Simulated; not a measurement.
Here is a calculation.

The input input.yaml:

```yaml
crystal:
  lattice:
    - [0.0, 2.7255, 2.7255]
    - [2.7255, 0.0, 2.7255]
    - [2.7255, 2.7255, 0.0]
  atoms:
    - { symbol: Se, position: [0.5, 0.5, 0.5] }
    - { symbol: Mg, position: [0.0, 0.0, 0.0] }
hamiltonian:
  xc: pbesol
  pseudopotentials: { kind: paw }
kpoints:
  mp_grid: { grid: [6, 6, 6] }
scf:
  occupations: { method: fixed }
phonons:
  method: dfpt
  dielectric: true
  rigid_motions: translations
```

Potentials or basis: built-in PAW.

The run is started by

```console
$ dft run input.yaml --threads 2 --pin off --max-ram 5632MiB --backend cpu --events-out ev --progress --plain --runs-dir out
```

Problem. What does it give for the electronic dielectric tensor (diagonal)?

Solution. 6.69.

Problem. Estimate the Born charges (mean of the diagonal).

Solution. Se -2.44; Mg +2.44 e.

Problem. Predict the highest phonon frequency at Γ, LO-TO splitting left out.

Solution. 189 cm⁻¹.

Phonon frequencies in cm⁻¹ (negative: imaginary):
| q point | frequencies |
| --- | --- |
| (0.000, 0.000, 0.000) | 0 0 0 189 189 189 |

The PBEsol phonon run behind this took 17 s of wall time on 2 threads of Arm Neoverse V1, with a peak memory of 0.42 GiB. The host was shared, so the time is rough. The program was a development build.
